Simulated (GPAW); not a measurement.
Runs of GPAW 26.7.0 on AlNi3. Symmetry: Fm-3m, No. 225, cubic system. The conventional cell has a = 5.604 Å, b = 5.604 Å, c = 5.604 Å, α = 90.00°, β = 90.00°, γ = 90.00°. Ni (site symmetry -43m) is surrounded by 4 Al at 2.43 Å and 4 Ni at 2.43 Å. Ni (site symmetry m-3m) is surrounded by 8 Ni at 2.43 Å. Al (site symmetry m-3m) is surrounded by 8 Ni at 2.43 Å. The cell comes from a database or a generator and needn't be the stable form of this composition.

| level | gap on the mesh (eV) | pressure (GPa) | moment (μB) | relaxed volume (Å³/atom) |
| --- | --- | --- | --- | --- |
| PBEsol+D3 | none | 0.1 | 0.00 | 10.76 |
| PBEsol+D4 | none | 0.0 | 0.00 | (a) |
| PBEsol | none | 0.0 | 0.00 | 11.07 |
| PBEsol+D3(BJ) | none | 0.1 | 0.00 | 10.74 |
| PBEsol+D3(BJ)+ATM | none | 0.1 | 0.00 | (b) |

Alike in all rows: task relaxation of cell and atoms; potentials or basis PAW data sets generated in the run's folder for this functional, pw; spin collinear, ferromagnetic start; cell relaxed; k mesh 6 × 6 × 6; cutoff (eV) 600; smearing fermi-dirac 0.05 eV.

Problem. Estimate the missing entries.

Solution. (a) 10.89; (b) 10.82.

Caveats: each step starts from the last one's moments, so a moment once lost doesn't come back; the stock nickel data set gives pressures a few GPa off other programs; the real-space grid changes only in steps as the cell moves; pairwise dispersion overbinds metals, which lowers pressure and volume (some runs).

A gap of «none» marks a metal or a gap under the smearing width.

Time and hardware: 5 timed runs behind this (inputs of 4 atoms) took 3.3 to 5.9 min of wall time each (median 3.5 min), on one thread of Arm Neoverse V1. Of these: PBEsol cell relaxation, 3.3 min; PBEsol+D3 cell relaxation, 3.4 min; PBEsol+D3(BJ) cell relaxation, 3.5 min; PBEsol+D4 cell relaxation, 5.9 min. The times give a sense of scale, and aren't a controlled comparison. The hosts were shared with other jobs, which can slow a run.
